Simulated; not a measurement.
## Field gradients of K2SnH6O6 from run to run

Cell of run 1: a structure deposited in the COD whose atoms were relaxed with PBE, the cell held.

Space group R-3:H (No. 148); a = 6.5410, c = 12.8130 Å, γ = 120.00°.

| site | Wyckoff | site symmetry | x | y | z |
| --- | --- | --- | --- | --- | --- |
| K | 6c | 3. | 0.0000 | 0.0000 | 0.2896 |
| Sn | 3a | -3. | 0.0000 | 0.0000 | 0.0000 |
| H | 18f | 1 | 0.7701 | 0.6623 | 0.4711 |
| O | 18f | 1 | 0.8740 | 0.6302 | 0.4265 |

One atom of each set is listed; the run and its k-mesh use a cell of 15 atoms with edges of 5.70, 5.70, 5.70 Å.

All runs are DFT with the program (plane waves and PAW, scalar-relativistic unless spin–orbit coupling is named, Γ-centred meshes, Fermi–Dirac smearing where given) in this cell.

Run 1: PBE, gradients read without the response of the cores, atoms relaxed; 420 eV, 5×5×5 k-points, smearing 0.02 eV.
Run 2: r2SCAN, gradients read without the response of the cores, at the relaxed atoms; 500 eV, 5×5×5 k-points, smearing 0.02 eV.
Run 3: PBE, gradients read without the response of the cores, at the relaxed atoms; 350 eV, 5×5×5 k-points, smearing 0.02 eV; this cutoff lies below the one recommended for these PAW files.

Q: What does each run give, and what moves the gradients most?

A: 

```
run   Sn V_zz (η)   H V_zz (η)    O V_zz (η)
  1  -2.49 (0.00)  3.43 (0.04)  10.61 (0.92)
  2  -2.21 (0.00)  3.35 (0.04)  11.02 (0.88)
  3  -2.50 (0.00)  3.42 (0.04)  10.50 (0.92)
```

V_zz in 10²¹ V/m²; 3 of the 4 sets of like atoms are followed. Against run 1, the gradient tensors on these sites move by at most 0.50 in run 2 (O), 0.13 in run 3 (O). Taken one at a time, the functional (r2SCAN with its higher cutoff) moves the tensors on these sites by up to 0.50 (largest principal value of the change, on O), the cutoff by 0.13 (O).

Without spin–orbit coupling (the program notes it for Sn) the gradients can shift by some per cent, and by up to a factor of two, as the program warns. In run 2 the atoms aren't at the calculated equilibrium (largest force 0.44 eV/Å). The entry's hydrogen positions were far off; the other atoms hardly move on relaxation.

Run times: 3 timed runs behind this (inputs of 15 atoms) needed 5.7 to 35 s of wall time each, on one thread of Intel Xeon 6975P-C (Granite Rapids). Launch command: `dft run input.yaml --threads 1 --pin off --max-ram 3072MiB --backend cpu --events-out ev --progress --plain --runs-dir out`. The hosts were shared, so the times are rough. The program was a development build.
